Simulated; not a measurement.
Calculated Zn-67 NMR of the central transition for SrZn2N2

Cell: a computed structure from the Materials Project (it need not be an observed phase), atoms as given.

```cif
data_SrZn2N2
_symmetry_space_group_name_H-M 'C2/m'
_symmetry_Int_Tables_number 12
_cell_length_a 6.4012
_cell_length_b 10.4060
_cell_length_c 6.3244
_cell_angle_alpha 90.000
_cell_angle_beta 90.021
_cell_angle_gamma 90.000
loop_
_atom_site_label
_atom_site_type_symbol
_atom_site_symmetry_multiplicity
_atom_site_Wyckoff_symbol
_atom_site_fract_x
_atom_site_fract_y
_atom_site_fract_z
Sr1 Sr 4 h 0.5000 0.1753 0.5000
Sr3 Sr 2 b 0.5000 0.0000 0.0000
Zn4 Zn 8 j 0.3575 0.6624 0.1379
Zn8 Zn 4 i 0.1314 0.0000 0.3507
N10 N 8 j 0.1948 0.8326 0.1969
N14 N 4 i 0.7614 0.0000 0.3217
```

One atom of each set is listed; the run and its k-mesh use a cell of 15 atoms with edges of 6.11, 6.11, 6.32 Å.

The numbers come from a DFT calculation (r2SCAN, plane waves and PAW, scalar-relativistic, 500 eV cutoff, Γ-centred 5×5×5 k-points, Fermi–Dirac smearing 0.02 eV).

Zn-67 has I = 5/2 and Q = 122.0 mb (Pyykkö 2018); at 7.05 T its Larmor frequency is ν₀ = 18.8 MHz. Only the quadrupole interaction is simulated: positions count from each site's isotropic chemical shift, and shift anisotropy, dipolar and J coupling are left out.

The Zn sites: Zn4 (4 atoms; 4 N at 2.09–2.19 Å); Zn8 (2 atoms; 4 N at 2.04–2.38 Å; also 1 Zn at 2.53 Å).

Fitted components of the simulated spectrum:

```json
{"component": "A", "|C_Q| (MHz)": "8.42", "η": "0.91"}
{"component": "B", "|C_Q| (MHz)": "20.4", "η": "0.72"}
```

Task: Which site most likely gives which component?

Result: By the calculation, A is Zn4, B is Zn8. Like point charges on the first shell alone (each adding as 1/d³) would give the same order.

With ν_Q/ν₀ up to 0.16, terms beyond second order are no longer negligible.

With these PAW files V_zz is typically within 2 to 3 % of all-electron values, but misses above 10 % occur on Zn.

Hardware: 1 thread of Arm Neoverse V1 (aarch64; 8 cores open to the job, memory cap 3.0 GiB, no GPU), a shared host with a load of 0.3 a core. Wall time 2.4 min, CPU time 2.4 min, peak memory 1.2 GiB.
